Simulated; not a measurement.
**LaBi: the effect of target pressure**

The system is LaBi.

```
Bi La
1.0
     0.00000    3.28250    3.28250
     3.28250    0.00000    3.28250
     3.28250    3.28250    0.00000
Bi La
1 1
Direct
  0.50000 0.50000 0.50000
  0.00000 0.00000 0.00000
```

Alike in all runs:

| Property | Result |
| --- | --- |
| Program | unnamed code |
| Task | relaxation of cell and atoms |
| Functional | PBEsol |
| Potentials or basis | built-in PAW |
| Cutoff | 420 eV (not typed: the program's choice for these potentials) |
| k mesh | 7 × 7 × 7 |
| Occupations | fermi-dirac, width 0.05 eV |
| Spin | no spin polarisation |

Each run relaxes the cell or the atoms first.

```csv
target pressure,relaxed volume (Å³/atom)
0 GPa,35.25
2 GPa,34.04
5 GPa,?
10 GPa,30.62
20 GPa,27.93
30 GPa,26.06
```

Question: What does the run with target pressure 5 GPa give?

Answer: Relaxed volume 32.57 Å³/atom.

Worked out: In Murnaghan's law V^(-B') rises as a straight line in P. The other rows fit best with B' = 3.7, V0 = 35.25 Å³/atom and B0 = 54 GPa, which gives 32.56 Å³/atom at 5 GPa, against the run's 32.57.

Caveats: the plane-wave basis is chosen anew once the cell has moved, so the energies of steps on either side of that aren't comparable; the PAW data sets come from PBE, with cores solved anew for the run's functional, which leaves a small shift of forces and pressure; the volume moved by over 15 % (some runs).

Timing: 6 timed runs behind this (PBEsol cell relaxation; inputs of 2 atoms) took 4.3 to 6 s of wall time each (median 5.4 s), on 2 threads of Arm Neoverse V2. Launch command: `dft run input.yaml --threads 2 --pin off --max-ram 5632MiB --backend cpu --events-out ev --progress --plain --runs-dir out`. The hosts were shared with other jobs. The program was a development build.
